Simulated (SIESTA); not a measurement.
Mg3Si:

```
CELL_PARAMETERS angstrom
3.12725 0.00000 0.00000
0.00000 4.93519 0.00000
0.00000 0.00000 5.19634
ATOMIC_POSITIONS crystal
Si 0.50000 0.00000 0.16437
Mg 0.50000 0.50000 0.84138
Mg 0.00000 0.50000 0.32648
Mg 0.00000 0.00000 0.66778
```

The cell comes from a database or a generator and needn't be the stable form of this composition.

Base run:

| Property | Result |
| --- | --- |
| Program | SIESTA 5.4.2 |
| Functional | PBEsol |
| Potentials or basis | PseudoDojo 0.4 standard (PBEsol files) |
| Basis | DZP (energy shift 0.003 Ry; two zetas on semicore shells) |
| Grid cutoff | 800 Ry |
| Energy shift | 0.003 Ry |
| k mesh | 9 × 6 × 5 |
| Occupations | fermi-dirac, width 0.05 eV |
| Spin | no spin polarisation |

Its results: band gap on the k mesh none (metal or under the smearing width); pressure 0.6 GPa; largest force 0.043 eV/Å.

Task: The run is repeated on the same cell with these changes: functional from PBEsol to LDA; potentials or basis from PseudoDojo 0.4 standard (PBEsol files) to PseudoDojo 0.4 standard (LDA files). What comes out?

Result: Band gap on the k mesh none (metal or under the smearing width); pressure -0.8 GPa; largest force 0.044 eV/Å.

Caveats: the basis of atomic orbitals isn't converged, which shifts pressures, moduli and gaps.

Not every run made on this cell is shown here.

Wall-clock times with 4 atoms in the input: LDA band structure, 48 s; PBEsol band structure, 54 s. They ran on one thread of Arm Neoverse V2. Launch command of the longer: `siesta < Mg3Si.fdf > Mg3Si.out 2>&1`. This isn't a like-for-like benchmark. The hosts were shared with other jobs.
